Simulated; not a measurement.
**RbAu, one cell by several methods**

```
CELL_PARAMETERS angstrom
4.10459 0.00000 0.00000
0.00000 4.10459 0.00000
0.00000 0.00000 4.10459
ATOMIC_POSITIONS crystal
Rb 0.50000 0.50000 0.50000
Au 0.00000 0.00000 0.00000
```

Atom numbers follow the list: Rb1, Au2.

The cell is the one relaxed in the Materials Project (mp-30373), not relaxed further here; entries there can be hypothetical.

No spin–orbit coupling, which matters for the heavy atoms here.

Levels of theory: DFT, r2SCAN, PAW with the program's default frozen-core files, scalar-relativistic; DFT, r2SCAN, all-electron LAPW, scalar-relativistic.

For PAW: a Γ-centred 7×7×7 k mesh, Fermi–Dirac smearing of 0.01 eV, cutoff 500 eV, no spin polarisation; the PAW files were made with PBE, and the program remakes their frozen cores for this functional. LAPW targets a basis error of 0.25 meV/atom. The runs share mesh, smearing and spin set-up. Plane-wave (PAW) pressures include the program's estimate of the Pulay term.

Stress and pressure are positive in compression.

Levels count from the top of the valence band.

PAW results:

| quantity | PAW |
| --- | --- |
| pressure (GPa) | -0.10 |
| band gap (eV) | 0.546 |
| highest filled level at X (eV) | -1.613 |
| lowest empty level at X (eV) | 0.546 |
| highest filled level at Γ (eV) | -2.646 |
| lowest empty level at Γ (eV) | 5.050 |

Question: What does LAPW (all electrons) give for the same quantities?

Answer: 
| quantity | LAPW |
| --- | --- |
| pressure (GPa) | -0.10 |
| band gap (eV) | 0.549 |
| highest filled level at X (eV) | -1.610 |
| lowest empty level at X (eV) | 0.549 |
| highest filled level at Γ (eV) | -2.642 |
| lowest empty level at Γ (eV) | 5.054 |

Of two timed runs behind this (inputs of 2 atoms), the shorter took 14 s of wall time and the longer 24 s, on one thread (processor not recorded). The program was a development build.
